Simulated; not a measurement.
## HgBr as a strained film

Theory: DFT PBEsol, scalar-relativistic, plane waves, PAW. (420 eV cutoff, 6×6×4 k-mesh, Gaussian smearing of 0.02 eV, no spin polarisation)

Reference structure (relaxed):

```xyz
8
Lattice="4.6091 0.0000 0.0000 0.0000 4.6091 0.0000 0.0000 0.0000 11.1778" Properties=species:S:1:pos:R:3 pbc="T T T"
Hg    0.0000    0.0000    1.2899
Hg    2.3045    2.3045    4.2989
Hg    2.3045    2.3045    6.8788
Hg    0.0000    0.0000    9.8878
Br    0.0000    0.0000    3.8555
Br    2.3045    2.3045    1.7334
Br    2.3045    2.3045    9.4444
Br    0.0000    0.0000    7.3222
```

The a-b plane is strained alike in both directions, as on a substrate, while c and the atoms relax within the symmetry that the strain leaves. Stress is positive in compression; energies are free energies at the smearing used, per atom.

Spin–orbit coupling is left out, which can shift energies with elements as heavy as these.

| strain (%) | c (Å) | σ in plane (GPa) | ΔE (meV/atom) |
| --- | --- | --- | --- |
| -3.0 | 11.3202 | 1.08 | 5.64 |
| -2.0 | 11.2671 | 0.68 | 2.45 |
| -1.0 | 11.2187 | 0.33 | 0.62 |
| +0.0 | 11.1778 | 0.01 | 0.00 |
| +1.0 | 11.1398 | -0.26 | 0.47 |
| +2.0 | 11.1076 | -0.50 | 1.90 |
| +3.0 | 11.0807 | -0.70 | 4.16 |

**Question.** Get the biaxial modulus twice, from the stresses and from the energies of the innermost pair.

**Answer.** From stress: M = −Δσ/Δε = (0.33 − (-0.26)) / 0.020 = 29 GPa. Two in-plane directions each store σε/2, so the energy density is Mε²: M = (mean ΔE)/(V ε²) = 0.54 meV / (29.682 Å³ × 0.010²) × 0.16022 GPa Å³/meV = 29 GPa. The two agree.

**Question.** How well does Mε², with M from the stresses, predict the outermost points?

**Answer.** 4.9 meV predicted against 5.6 computed at -3.0 %; 4.9 meV predicted against 4.2 computed at +3.0 %. Compression costs more than stretching, the usual sign of bonds that stiffen as they shorten.

**Question.** How does c respond, and up to what thickness can a film with 1 % or 2 % misfit stay coherent on a thick substrate?

**Answer.** c answers with ε_c = −0.35 ε. In an isotropic solid that ratio is 2ν/(1 − ν), so ν = r/(2 + r) = 0.15. A film of thickness h stores Mε²h per area, 2.9 mJ/m² per nm at 1 %. The Matthews–Blakeslee balance for pure edge misfit dislocations, h = b/(8πf(1 + ν)) × (ln(h/b) + 1), with b taken as the in-plane vector a = 4.61 Å, solved by iteration, gives 5.6 nm at f = 1 % and 1.9 nm at 2 %. This is an isotropic estimate in which the moduli cancel; the real Burgers vector, glide system, anisotropy and slow kinetics can shift it by a factor of a few, mostly upward.

Run times: 14 of the runs behind this (inputs of 8 atoms) took 20 s to 2.3 min of wall time each (median 57 s), on one thread of Arm Neoverse V1 or Intel Xeon 6975P-C (Granite Rapids). Among them: PBEsol single point, 20 s; PBEsol cell relaxation (6 runs), 58 to 92 s each. Launch command: `dft run input.yaml --threads 1 --pin off --max-ram 2560MiB --backend cpu --events-out ev --progress --plain --runs-dir out`. The times give a sense of scale, and aren't a controlled comparison. The hosts were shared, and the program was a development build.
